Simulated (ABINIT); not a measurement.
Write the native input for ABINIT 10.8.3 (patched build) that does the following.

```yaml
Task: band structure
Functional: AM05
Potentials_or_basis: JTH PAW PBE v2.0
Cutoff: 680 eV
k_mesh: 7 × 7 × 7
Occupations: fermi-dirac, width 0.05 eV
Spin: no spin polarisation
Fine-grid_cutoff: 1278.94 eV
Exchange_and_correlation_inside_the_PAW_spheres: full angular mesh (pawxcdev 0, this build's default; the released program takes 1)
```

TlCl:

```
Tl Cl
1.0
     3.83400    0.00000    0.00000
     0.00000    3.83400    0.00000
     0.00000    0.00000    3.83400
Tl Cl
1 1
Direct
  0.00000 0.00000 0.00000
  0.50000 0.50000 0.50000
```

These files were run (other wordings do the same):

run.abi

```
# Datasets: ground state, then fixed potential
ndtset 2

# Pseudopotentials
pp_dirpath "./"
pseudos "Tl.GGA_PBE-JTH.xml, Cl.GGA_PBE-JTH.xml"

# Structure
acell 3.834 3.834 3.834 Angstrom
rprim
     1.0000000000     0.0000000000     0.0000000000
     0.0000000000     1.0000000000     0.0000000000
     0.0000000000     0.0000000000     1.0000000000
ntypat 2
znucl 81 17
natom 2
typat 1 2
xred
     0.0000000000     0.0000000000     0.0000000000
     0.5000000000     0.5000000000     0.5000000000

# Plane-wave basis
ecut 25.0
pawecutdg 47.0

# Exchange and correlation
ixc -120135

# Bands and occupations
occopt 3
tsmear 0.00183747

# SCF cycle
nstep 100

# Output
iomode 3
prtwf 0
prteig 0
prtebands 0
enunit 1
prtden1 1

# Dataset 1
kptopt1 1
ngkpt1 7 7 7
nshiftk1 1
shiftk1 0.0 0.0 0.0
nband1 14
tolvrs1 1.0e-9

# Dataset 2: bands along G-X-M-G-R-X
iscf2 -2
getden2 1
nband2 20
nbdbuf2 4
tolwfr2 1.0e-11
kptopt2 -5
ndivsm2 5
prteig2 1
kptbounds2
     0.0000000000     0.0000000000     0.0000000000
     0.0000000000     0.5000000000     0.0000000000
     0.5000000000     0.5000000000     0.0000000000
     0.0000000000     0.0000000000     0.0000000000
     0.5000000000     0.5000000000     0.5000000000
     0.0000000000     0.5000000000     0.0000000000
```

Potentials or basis: JTH PAW PBE v2.0.

Command:

```sh
$ abinit run.abi > log 2>&1
```

It gave:

* Pressure: -0.6 GPa
* Band gap along the path: 2.04 eV, direct
* Valence electrons inside the program's atomic spheres: Tl 10.66; Cl 4.31

Caveat: the PAW data sets were made with another functional, which shifts forces and pressure a little; spin-orbit coupling is left out, which moves the levels of the heavy elements.

Run time: 68 s on 1 thread of Intel(R) Xeon(R) Platinum 8488C (Sapphire Rapids) (shared host), peak memory 0.12 GiB.
